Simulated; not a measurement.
## Debugging a calculation of NbAs₂

The input below was meant for crystalline NbAs₂, with PBE, plane waves and PAW.

```yaml
crystal:
  lattice:
    - [2.478665068, -0.898542546, 0.0]
    - [2.478665068, 0.898542546, 0.0]
    - [-2.0272400446, 0.0, 3.594836947]
  atoms:
    - { symbol: Nb, position: [0.1574, 0.1574, 0.1965] }
    - { symbol: Nb, position: [0.8426, 0.8426, 0.8035] }
    - { symbol: As, position: [0.4059, 0.4059, 0.1084] }
    - { symbol: As, position: [0.5941, 0.5941, 0.8916] }
    - { symbol: As, position: [0.86, 0.86, 0.472] }
    - { symbol: As, position: [0.14, 0.14, 0.528] }
basis:
  ecutwfc: 420
kpoints:
  mp_grid: { grid: [12, 12, 6] }
hamiltonian:
  xc: pbe
scf:
  occupations: { method: gaussian, width: 0.1 }
  max_iter: 83
output:
  forces: true
  stress: true
  eigenvalues: true
```

Command:

```bash
dft run input.yaml --threads 1 --pin off --max-ram 2560MiB --backend cpu --events-out ev --progress --plain --runs-dir out
```

From the log (HF is the Harris–Foulkes energy, dr2 the density residual in eV):

```text
Pseudopotential: Nb, paw, valence charge 13, recommended cutoff 420 eV (normal)
Pseudopotential: As, paw, valence charge 15, recommended cutoff 420 eV (normal)
Crystal: 6 atoms, lattice volume = 16.013 Å³
Basis set: ecut = 420 eV, 317 PW (Γ), exchange–correlation on 36×36×60 points (8 copies of the dense FFT grid, shifted against one another)
Bands: 52, of which v1, the nominal top of the filled ones, is band 43 counted from 1 (42 counted from 0)
Symmetry: 4 space group operations
Space group: C2/m (ITA 12), of the structure as read, at distance tolerance 2.5e-5 Å
k-points: 242 of 864
Initial density: superposition of atomic densities, corrected by the library's trained network
SCF iter   1: HF=-28043.713400 eV  Δρ=3.59e0  dr2=6.84e2
SCF iter   2: HF=-27832.150513 eV  Δρ=9.79e-1  dr2=1.06e2
SCF iter   3: HF=-27799.251706 eV  Δρ=3.89e-1  dr2=1.24e1
SCF iter   4: HF=-27795.137051 eV  Δρ=7.45e-2  dr2=4.44e-1
   ...
SCF iter   9: HF=-27795.349130 eV  Δρ=3.22e-4  dr2=9.37e-6
SCF iter  10: HF=-27795.349139 eV  Δρ=1.17e-4  dr2=8.72e-7
SCF iter  11: F=-27795.349151 eV  HF=-27795.349151 eV  Δρ=2.40e-5  dr2=6.17e-8
SCF 1 converged in 11 iterations: F = -27795.349151 eV  dr2 = 6.17e-8
  Residual-converged pass: ⟨swp⟩=2.0  max |occ|·‖R‖ = 6.5e-6 eV (tolerance 6.7e-6 eV) dr2=6.17e-8  dr2_onsite=2.55e-8  max |Δocc| = 6.6e-7
SCF converged after 11 iterations
Free energy (F): -27795.349151 eV
E sigma→0 (E₀):  -27795.346919 eV
Entropy (-TS):   -0.004464 eV (-0.744 meV/atom)
Fermi energy:    107.514171 eV
--- Forces (eV/Å), atoms counted from 1 ---
  atom   1  Nb    30.59360339     0.00000000     3.60148214
  atom   2  Nb   -30.59360339     0.00000000    -3.60148214
  atom   3  As   -75.06464934     0.00000000    79.24969006
  atom   4  As    75.06464934    -0.00000000   -79.24969006
  atom   5  As    29.50158500     0.00000000    11.02175096
  atom   6  As   -29.50158500    -0.00000000   -11.02175096
--- Stress (GPa, compression-positive) ---
    14517.501319      -0.000000     119.774950
       -0.000000   12513.560923       0.000000
      119.775129       0.000000   13601.073021
  P = ⅓ Tr σ = 13544.0451 GPa (135440.451 kbar)
```

Task: The run finished without an error. What is wrong all the same?

Result: The fault is lattice vectors converted from bohr twice. Every length is 0.529 of its true value, so the cell is crushed to 15 % of its volume. The cure is the vectors in angstrom.

The change to the input (which also takes the iteration limit of the reference run):

```diff
 crystal:
   lattice:
-    - [2.478665068, -0.898542546, 0.0]
-    - [2.478665068, 0.898542546, 0.0]
-    - [-2.0272400446, 0.0, 3.594836947]
+    - [4.684, -1.698, 0.0]
+    - [4.684, 1.698, 0.0]
+    - [-3.83093, 0.0, 6.79326]
 scf:
-  max_iter: 83
```

With the mended input the run converges and gives a pressure of 2.69 GPa, a largest force of 0.135 eV/Å, no gap. The faulty run's energy lay 123 eV per atom higher.

The mended run took 100 s on 1 thread of Intel(R) Xeon(R) Processor @ 2.70GHz, on a shared host, peak memory 1.1 GiB.